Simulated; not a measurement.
A sound run on CoH (Fm-3m), volume scaled by 1.05, start moments a quarter as large (DFT, PBE, PAW with the program's default frozen-core files, scalar-relativistic):

```yaml
crystal:
  lattice:
    - [0.0, 1.8731795678, 1.8731795678]
    - [1.8731795678, 0.0, 1.8731795678]
    - [1.8731795678, 1.8731795678, 0.0]
  atoms:
    - { symbol: Co, position: [0.0, 0.0, 0.0], spin: 0.5 }
    - { symbol: H, position: [0.5, 0.5, 0.5] }
magnetization:
  spin_polarized: true
kpoints:
  mp_grid: { grid: [15, 15, 15] }
scf:
  occupations: { method: fermi_dirac, width: 0.05 }
  lower_state_search: "off"
hamiltonian:
  xc: pbe
  pseudopotentials: { kind: paw }
output:
  forces: true
  stress: true
  eigenvalues: true
```

It converged in 16 iterations. Site moments (μB): Co1 1.25, H2 -0.02. Cell moment 1.25 μB. Pressure -6.68 GPa.

The input is then changed, output keys apart:

```diff
+  hubbard: { sites: [{ species: Co, l: d, u_eff: 5.0 }], double_counting: amf }
```

Q: How does the run end?

A: Self-consistency was reached. Free energy -5142.1514 eV against -5141.9513 eV (not comparable, since the functional, the files or the filling changed), cell moment 1.47 μB, pressure 2.86 GPa.
```
Co: projections on atomic orbitals take those of the free atom [Ne] 3s2 3p6 3d7 4s2, of charge +0.00 (hamiltonian.pseudopotentials.projection_atoms); the dataset's partial waves leave at most 1.4e-6 of an orbital's norm unspanned inside its sphere
H: projections on atomic orbitals take those of the free atom 1s1, of charge +0.00 (hamiltonian.pseudopotentials.projection_atoms); the dataset's partial waves leave at most 1.2e-11 of an orbital's norm unspanned inside its sphere
Engine: dft
Pseudopotentials: kind: paw
Pseudopotential: Co, paw, valence charge 17, recommended cutoff 420 eV (normal), Co.paw
Pseudopotential: H, paw, valence charge 1, recommended cutoff 420 eV (normal), H.paw
Functional definition: PBE
  parameter kappa = 0.804
  parameter beta = 0.06672455060314922
  exchange = pbe_x(kappa = kappa, mu = beta*pi^2/3)
  correlation = pbe_c(beta = beta)
Crystal: 2 atoms, lattice volume = 13.145 Å³
Basis set: ecut = 420 eV, 259 PW (Γ), exchange–correlation on 36×36×36 points (8 copies of the dense FFT grid, shifted against one another)
Bands: 14, of which v1, the nominal top of the filled ones, is band 9 counted from 1 (8 counted from 0)
Symmetry: 48 space group operations
Space group: Fm-3m (ITA 225), of the structure as read, at distance tolerance 2.4e-5 Å
Magnetic group: BNS 225.116 (UNI 1618), of the structure as read, at distance tolerance 2.4e-5 Å
k-points: 120 of 3375
Non-local potential: Co, projectors of the file, l = 0: 3, l = 1: 2, l = 2: 3, l = 3: 1
Non-local potential: H, projectors of the file, l = 0: 2, l = 1: 1
PAW form: soft (Blöchl's): semilocal exchange-correlation on the pseudo side does not see the compensation charge
PAW one-centre angular grid: Co, 590 points (default); XC on 64 Gauss nodes
PAW one-centre angular grid: H, 110 points (default); XC on 64 Gauss nodes
[...]
  E_vpaw       = -492.257624  (= ΣTr[D̂ρ^β])
  E_aug_tail   = -0.001263  (compensation charges beyond the density's cutoff)
  E_ewald      = -2626.474401
  E_smearing   = -0.007009  (= −TS)
  E_closure    = 0.000000  (closes the sum)
  Σ components = -5142.151443   (vs F -5142.151443, Δ=0.00e0)
DFT+U double counting: amf (around mean field; hamiltonian.hubbard.double_counting)
--- Forces (eV/Å), atoms counted from 1 ---
  atom   1  Co    -0.00000000     0.00000000     0.00000000
  atom   2  H      0.00000000     0.00000000     0.00000000
  max |Σ_I F_I| component: 4.11e-31 eV/Å
--- Stress (GPa, compression-positive) ---
        2.855988       0.000000       0.000000
       -0.000000       2.855988       0.000000
        0.000000      -0.000000       2.855988
  P = ⅓ Tr σ = 2.8560 GPa (28.560 kbar)
--- Band table (eV; the first three rows and the last of 240) ---
  k-point 0 ↑: bands = ["-79.2329", "-42.4253", "-42.4253", "-42.4253", "4.6003", "13.7490", "13.7490", "13.7490", "15.4157", "15.4157", "30.8091", "36.9470", "37.1832", "37.1832"]
  k-point 1 ↑: bands = ["-79.2319", "-42.4329", "-42.4264", "-42.4264", "4.7432", "13.7054", "13.7834", "13.7834", "15.3941", "15.3941", "30.0888", "36.0624", "37.0718", "37.0718"]
  k-point 2 ↑: bands = ["-79.2290", "-42.4540", "-42.4294", "-42.4294", "5.1665", "13.5789", "13.8725", "13.8725", "15.3445", "15.3445", "28.3957", "34.3891", "36.8267", "36.8267"]
  k-point 119 ↓: bands = ["-77.3334", "-40.7225", "-40.7145", "-40.6666", "9.3761", "14.7795", "15.1438", "15.3666", "18.5499", "19.7736", "22.3301", "22.9268", "25.2509", "38.2913"]
Occupation matrices written to <dir>
```

Time and hardware: of two timed runs behind this (inputs of 2 atoms), the shorter took 4.1 s of wall time and the longer 5.9 s, on one thread of AMD EPYC 7B13 (Zen 3). Launch command: `dft run input.yaml --threads 1 --pin off --max-ram 3072MiB --backend cpu --events-out ev --progress --plain --runs-dir out`. The hosts were shared with other jobs. The program was a development build.
